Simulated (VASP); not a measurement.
## GaSn3 in VASP: the effect of strain

Crystal: GaSn3.

```xyz
4
Lattice="-2.1815 2.1815 4.9107 2.1815 -2.1815 4.9107 2.1815 2.1815 -4.9107" Properties=species:S:1:pos:R:3 pbc="T T T"
Sn    0.0000    0.0000    4.9107
Sn    2.1815    0.0000    2.4554
Sn    0.0000    2.1815    2.4554
Ga    0.0000    0.0000    0.0000
```

The cell comes from a database or a generator and needn't be the stable form of this composition.

The cell isn't the ideal one: strain = -0.04.

Alike in all runs:

```yaml
Program: VASP 6.6.1
Task: single point
Functional: PBE
Potentials_or_basis: VASP PAW PBE potentials, release 64 (Sn_d, Ga_d)
Cutoff: 520 eV
k_mesh: 6 × 6 × 6
Occupations: fermi-dirac, width 0.05 eV
Spin: no spin polarisation
Strain_kind: biaxial_xy
Further_INCAR_settings: ALGO = Normal; EDIFF = 1e-06; NBANDS = 36
```

Q: One run gave: pressure 2.6 GPa. Which strain did it use?
A. -0.02
B. -0.01
C. 0.01
D. 0
E. -0.04

A: B.

```tsv
strain	pressure (GPa)
-0.04	6.7
-0.02	3.9
-0.01	2.6
0	1.5
0.01	0.6
0.02	-0.3
0.04	-1.8
```

Timing: 7 timed runs behind this (PBE single point; inputs of 4 atoms) took 3.6 to 4.6 min of wall time each (median 3.8 min), on one MPI rank of Intel Xeon Platinum 8375C (Ice Lake). Launch command: `mpirun -np 1 vasp_std > vasp.out`. The hosts were shared, so the times are rough.
